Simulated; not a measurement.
Runs of the program on Ga. The structure is orthorhombic, space group Cmcm (No. 63). Conventional cell: a = 2.900 Å, b = 8.130 Å, c = 3.170 Å, α = 90.00°, β = 90.00°, γ = 90.00°. Ga (site symmetry m2m) has 8 Ga at 2.68 to 2.90 Å as nearest neighbours. This isn't the form of Ga at room conditions, which is orthorhombic.

| task | level | potentials or basis | spin | k mesh | cutoff (eV) | pressure (GPa) | V0 of scaled cells (Å³/atom) | B0 (GPa) | largest force (eV/Å) |
| --- | --- | --- | --- | --- | --- | --- | --- | --- | --- |
| band structure | LDA | all-electron LAPW, scalar-relativistic | off | 10 × 10 × 8 | 258 | (a) | - | - | 0.20 |
| equation of state | PBEsol | all-electron LAPW, scalar-relativistic | off | 10 × 10 × 8 | - | - | 18.00 | 62 | - |
| equation of state | r2SCAN | all-electron LAPW, scalar-relativistic | off | 10 × 10 × 8 | - | - | 18.15 | 61 | - |
| band structure | r2SCAN | all-electron LAPW, scalar-relativistic | off | 10 × 10 × 8 | 257 | -1.7 | - | - | 0.24 |
| band structure | PBEsol | all-electron LAPW, relativistic spinors | SOC, no magnetisation | 8 × 8 × 6 | 258 | -1.3 | - | - | 0.14 |
| band structure | PBEsol | all-electron LAPW, scalar-relativistic | off | 10 × 10 × 8 | 258 | -2.1 | - | - | (b) |
| band structure | PBEsol | all-electron LAPW, scalar-relativistic | off | 8 × 8 × 6 | 258 | -1.3 | - | - | 0.14 |

Alike in all rows: cell as given; smearing fermi-dirac 0.05 eV; basis error allowed 0.001 eV/atom.

Question: Estimate the missing entries.

Answer: (a) -4.0; (b) 0.21.

Caveats: the cell was scaled at fixed shape and fractional positions, which overstates the stiffness of a crystal with free parameters, most of all of layers and chains (some runs); the k mesh is thin for a metal, which can move the energy by tens of meV per atom (some runs).

Not every run made on this cell is shown here.

Wall times with 2 atoms in the input: PBEsol band structure (2 runs), 16 to 29 s each; LDA band structure, 35 s; r2SCAN band structure, 55 s; PBEsol band structure with spin-orbit coupling, 2.2 min; PBEsol equation of state, 3.5 min; r2SCAN equation of state, 4.4 min. They ran on one thread of various AMD EPYC and Intel Xeon processors. Each time covers all that its run computed. The hosts were shared, so the times are rough. The program was a development build.
